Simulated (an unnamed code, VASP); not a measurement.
## One calculation of RbBr, two programs

```
CELL_PARAMETERS angstrom
0.00000 3.42493 3.42493
3.42493 0.00000 3.42493
3.42493 3.42493 0.00000
ATOMIC_POSITIONS crystal
Rb 0.00000 0.00000 0.00000
Br 0.50000 0.50000 0.50000
```

Alike in both runs: functional PBEsol; k mesh 6 × 6 × 6; occupations gaussian, width 0.02 eV; no spin polarisation.

The unnamed code relaxed the structure, and its values are those at the end. VASP's run is a single point on that final structure, the one shown.

|  | VASP | unnamed code |
| --- | --- | --- |
| version | VASP 6.6.1 | unnamed code |
| potentials or method | VASP PAW PBE potentials, release 64 (Rb_sv, Br) | scalar-relativistic, plane waves, PAW |
| plane-wave cutoff (eV) | 520 | 420 |
| valence electrons in the cell | 16 | 16 |

```csv
,VASP,unnamed code,unnamed code less VASP
gap on the k mesh at the Fermi level (eV),4.22,4.22,+0.003
least direct gap on the mesh (eV),4.22,4.22,+0.003
pressure (GPa),0.0,0.0,-0.03
```

With one functional, cell and mesh, what is left measures potentials, basis and numerics.

Caveats: the PAW data sets were made with another functional, which shifts forces and pressure a little (VASP). PBEsol gaps usually lie below the measured ones, often by a third to a half.

Time and hardware:

- unnamed code: 2.6 s of wall time on 1 thread of an Intel Xeon 6975P-C (Granite Rapids), started by `dft run input.yaml --threads 1 --pin off --max-ram 2560MiB --backend cpu --events-out ev --progress --plain --runs-dir out`.

Each run was timed once on a host shared with other jobs, which can slow it. The unnamed code's time covers its whole relaxation, of 3 steps. The unnamed code was a development build.
